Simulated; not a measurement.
# AgRh (P1): single point with PBE

Aim: the single point of AgRh with PBE.

Program: an electronic-structure code. These are calculated values, not measurements. Logs are shortened: lines on timing, memory, paths and dates and some standing lists are left out, and cuts for length are marked.

### 1 The cell of the first run

The typed cell holds 2 atoms: a = 2.778 Å, b = 2.778 Å, c = 4.809 Å, α = 90.00°, β = 90.00°, γ = 120.00°.

The cell comes from a database or a generator and needn't be the stable form of this composition.

### 2 Single point, PBE (atoms moved at random, drawn with an rms of 0.1 Å)

input.yaml reads:

```yaml
crystal:
  lattice:
    - [2.7775881998, 0.0, 0.0]
    - [-1.3887940999, 2.4054619423, 0.0]
    - [0.0, 0.0, 4.808602]
  atoms:
    - { symbol: Ag, position: [-0.043303, -0.024902, 0.509984] }
    - { symbol: Rh, position: [0.648189, 0.31369, -0.012155] }
kpoints:
  mp_grid: { grid: [8, 8, 4] }
scf:
  occupations: { method: fermi_dirac, width: 0.06 }
hamiltonian:
  xc: pbe
  pseudopotentials: { kind: all_electron, lapw: { basis_error: 0.004 } }
output:
  forces: true
  stress: true
  eigenvalues: true
```

Potentials or basis: all-electron LAPW, scalar-relativistic.

Run with:

```bash
dft run input.yaml --threads 1 --pin off --max-ram 3072MiB --backend cpu --events-out ev --progress --plain --runs-dir out
```

The program printed:

```text
Warning: RAYON_NUM_THREADS=1 ignored (pool sized by the plan → 1); use --threads N
LAPW: plane waves up to 7.698 Å⁻¹, error target 4.0e-3 eV per atom; small_component_spin mean_spin; Rh in spheres of 1.387 Å, 27 of its electrons in bands, Dirac shells []; Ag in spheres of 1.389 Å, 19 of its electrons in bands, Dirac shells [] (how accurate: hamiltonian.pseudopotentials.lapw.basis_error, Limitations)
Engine: dft, x86_64-unknown-linux-gnu
Pseudopotentials: kind: all_electron
Pseudopotential: Ag, LAPW, valence charge 19, lapw/all_electron/scalar/gaussian/Ag, Koelling and Harmon's equation, gaussian nucleus
Pseudopotential: Rh, LAPW, valence charge 27, lapw/all_electron/scalar/gaussian/Rh, Koelling and Harmon's equation, gaussian nucleus
Functional definition: PBE
  parameter kappa = 0.804
  parameter beta = 0.06672455060314922
  exchange = pbe_x(kappa = kappa, mu = beta*pi^2/3)
  correlation = pbe_c(beta = beta)
Crystal: 2 atoms, lattice volume = 32.128 Å³
Basis set: ecut = 225.77270483783147 eV, 245 PW (Γ), exchange–correlation at level 2
Bands: 28, of which v1, the nominal top of the filled ones, is band 23 counted from 1 (22 counted from 0)
Symmetry: 1 space group operations
Space group: P1 (ITA 1), of the structure as read, at distance tolerance 3.2e-5 Å
k-points: 132 of 256 (time reversal used)
Non-local potential: Ag, projectors of the file, none
Non-local potential: Rh, projectors of the file, none
Initial density: superposition of atomic densities (chi_scale 0.1, normalization cell, long waves kept (reshape's long-wave potential 0.01 eV rms))
Initial wavefunctions: plane waves of lowest kinetic energy (no species holds an atomic orbital)
Functional: x = pbe(κ = 0.804, μ = 0.2195149727645171), c = pbe(β = 0.06672455060314922)
iter 1 solved again at ethr=1.43e-3 eV; its pass at ethr=1.00e-1 eV (dr2=6.57e-1 eV) is discarded
SCF iter   1: F=—  HF=-274843.743849 eV  |F-HF|=—  |Δ(HF+E_count)|=         —  Δρ=3.21e-2  dr2=6.58e-1  ethr=1.43e-3  ⟨swp⟩=2.1  Hψ=24444  notcnv=0
preconditioner: auto → Kerker (q_TF=auto, 2.896 Å⁻¹)  [metal: Δε(μ)=0.010 eV  Ē_g=10.188 eV  σ=0.060 eV  W_gap=0.04  n_scr=10 (ndim 8)  ℏωp=29.3 eV  f_vac=0.000  D(μ)=4.12/eV (n_scr^D=66)]
SCF iter   2: F=—  HF=-274843.191522 eV  |F-HF|=—  |Δ(HF+E_count)|=   5.52e-1  Δρ=8.65e-3  dr2=7.72e-2  ethr=1.43e-3  ⟨swp⟩=2.5  Hψ=10722  notcnv=0
SCF iter   3: F=—  HF=-274843.067418 eV  |F-HF|=—  |Δ(HF+E_count)|=   1.24e-1  Δρ=1.26e-2  dr2=2.04e-1  ethr=1.68e-4  ⟨swp⟩=2.2  Hψ=11227  notcnv=0
SCF iter   4: F=—  HF=-274843.042088 eV  |F-HF|=—  |Δ(HF+E_count)|=         —  Δρ=7.65e-3  dr2=4.21e-2  ethr=1.68e-4  ⟨swp⟩=2.0  Hψ=11047  notcnv=0
the basis was enlarged: its passes take 79.6 KiB over the memory plan, 1 of 1 planned eigensolver slots
SCF iter   5: F=—  HF=-274843.026496 eV  |F-HF|=—  |Δ(HF+E_count)|=   1.56e-2  Δρ=4.80e-3  dr2=3.39e-2  ethr=9.15e-5  ⟨swp⟩=2.0  Hψ=10032  notcnv=0
iter 6 solved again at ethr=6.64e-7 eV; its pass at ethr=7.36e-5 eV (dr2=3.05e-4 eV) is discarded
SCF iter   6: F=—  HF=-274843.020178 eV  |F-HF|=—  |Δ(HF+E_count)|=   6.32e-3  Δρ=1.17e-3  dr2=3.06e-4  ethr=6.64e-7  ⟨swp⟩=2.0  Hψ=18054  notcnv=0
SCF iter   7: F=—  HF=-274843.019645 eV  |F-HF|=—  |Δ(HF+E_count)|=   5.33e-4  Δρ=3.81e-4  dr2=4.34e-5  ethr=6.64e-7  ⟨swp⟩=2.0  Hψ=10655  notcnv=0
SCF iter   8: F=—  HF=-274843.019629 eV  |F-HF|=—  |Δ(HF+E_count)|=   1.57e-5  Δρ=1.91e-4  dr2=3.37e-5  ethr=9.43e-8  ⟨swp⟩=2.0  Hψ=10654  notcnv=0
SCF iter   9: F=—  HF=-274843.019626 eV  |F-HF|=—  |Δ(HF+E_count)|=   2.99e-6  Δρ=8.66e-5  dr2=7.47e-6  ethr=7.32e-8  ⟨swp⟩=2.0  Hψ=10654  notcnv=0
SCF iter  10: F=—  HF=-274843.019623 eV  |F-HF|=—  |Δ(HF+E_count)|=   2.48e-6  Δρ=2.24e-5  dr2=3.09e-7  ethr=1.62e-8  ⟨swp⟩=2.0  Hψ=10655  notcnv=0
SCF iter  11: F=-274843.019623 eV  HF=-274843.019623 eV  |F-HF|=9.78e-9  |Δ(HF+E_count)|=   6.19e-8  Δρ=1.06e-5  dr2=3.47e-8  ethr=6.73e-10  ⟨swp⟩=2.0  Hψ=10655  notcnv=0
SCF 1 converged in 11 iterations: F = -274843.019623 eV  dr2 = 3.47e-8
SCF converged after 11 iterations
Free energy (F): -274843.019623 eV
Harris-Foulkes:  -274843.019623 eV  (|F-HF|=9.78e-9)
Internal energy: -274842.978084 eV  (E = F + TS)
E sigma→0 (E₀):  -274842.998854 eV
Entropy (-TS):   -0.041540 eV (-20.770 meV/atom)
Fermi energy:    19.773845 eV
--- Per-component energies (eV) ---
  E_band       = -3055.556751
  E_kinetic    = 286865.776263
  E_xc         = -7846.691017
  E_electrostatic = -553862.063329  (all electrons and nuclei)
  E_smearing   = -0.041540  (= −TS)
  E_closure    = 0.000000  (closes the sum)
  E_atoms      = -274833.611133  (free atoms, spherical and without spin; not in F)
  Σ components = -274843.019623   (vs F -274843.019623, Δ=0.00e0)
  Basis errors (estimates in eV, not in F): energy 1.0e-3 per atom: plane waves 8.6e-4 (4.5e-4 summed), levels above the bands 3.2e-76, relativity 1.1e-7, radial functions 1.4e-4, core shells 1.4e-6; eigenvalues (radial functions only) 5.5e-6; not estimated: angular momenta, meshes, grids; target (lapw.basis_error) 4.0e-3; muffin-tin radii Rh 1.387 Å, Ag 1.389 Å
--- Forces (eV/Å), atoms counted from 1 ---
  atom   1  Ag     0.05817732     0.00662832    -0.75207781
  atom   2  Rh    -0.05817695    -0.00662801     0.75211512
  max |Σ_I F_I| component: 3.73e-5 eV/Å
--- Stress (GPa, compression-positive) ---
       -1.106226      -0.328559      -0.301587
       -0.328559      -0.982378      -0.037665
       -0.301587      -0.037665      -1.620978
  P = ⅓ Tr σ = -1.2365 GPa (-12.365 kbar)
--- Band table (eV; the first three rows and the last of 132) ---
  k-point 0: bands = ["-276.2745", "-276.2744", "-276.1832", "-276.1774", "-276.1613", "-71.7878", "-58.1107", "-35.2483", "-35.1721", "-35.1632", "-25.8670", "-25.8462", "-25.8325", "12.5911", "14.0261", "15.4953", "15.4978", "16.5405", "16.6222", "16.6840", "18.0074", "18.0148", "19.8705", "19.9179", "19.9620", "25.0454", "36.2549", "36.9725"]
  k-point 1: bands = ["-276.2745", "-276.2744", "-276.1832", "-276.1774", "-276.1613", "-71.7878", "-58.1108", "-35.2478", "-35.1721", "-35.1632", "-25.8685", "-25.8462", "-25.8325", "12.9904", "14.1498", "15.4765", "15.4821", "16.3375", "16.6045", "16.6322", "18.0909", "18.1046", "18.3805", "19.8754", "19.8827", "27.4847", "35.1690", "36.8728"]
  k-point 2: bands = ["-276.2745", "-276.2744", "-276.1832", "-276.1774", "-276.1613", "-71.7878", "-58.1108", "-35.2472", "-35.1721", "-35.1632", "-25.8700", "-25.8463", "-25.8325", "13.4746", "14.5567", "15.4590", "15.4686", "15.7011", "16.5756", "16.5807", "17.3179", "18.1768", "18.2038", "19.8396", "19.8754", "30.9005", "32.7017", "36.4574"]
  k-point 131: bands = ["-276.2745", "-276.2744", "-276.1832", "-276.1774", "-276.1613", "-71.7673", "-58.0613", "-35.3675", "-35.2233", "-35.2135", "-26.2435", "-25.9320", "-25.8139", "13.8475", "14.1640", "15.0763", "15.9159", "16.3589", "17.5665", "18.1196", "19.2023", "19.6617", "20.8997", "21.3855", "22.1850", "26.3233", "27.7816", "34.0607"]
```

Wall time 24 s (1 thread of AMD EPYC 9R14 (Zen 4), shared host); peak memory 0.47 GiB.

Results:

```yaml
Free_energy: -274843.0196 eV
Pressure: -1.2 GPa
Largest_force: 0.754 eV/Å
Band_gap_on_the_k_mesh: none (metal or under the smearing width)
```

Forces on the atoms (eV/Å):
```
Ag   0.058  0.007 -0.752
Rh  -0.058 -0.007  0.752
```

Caveat: the k mesh is thin for a metal, which can move the energy by tens of meV per atom.
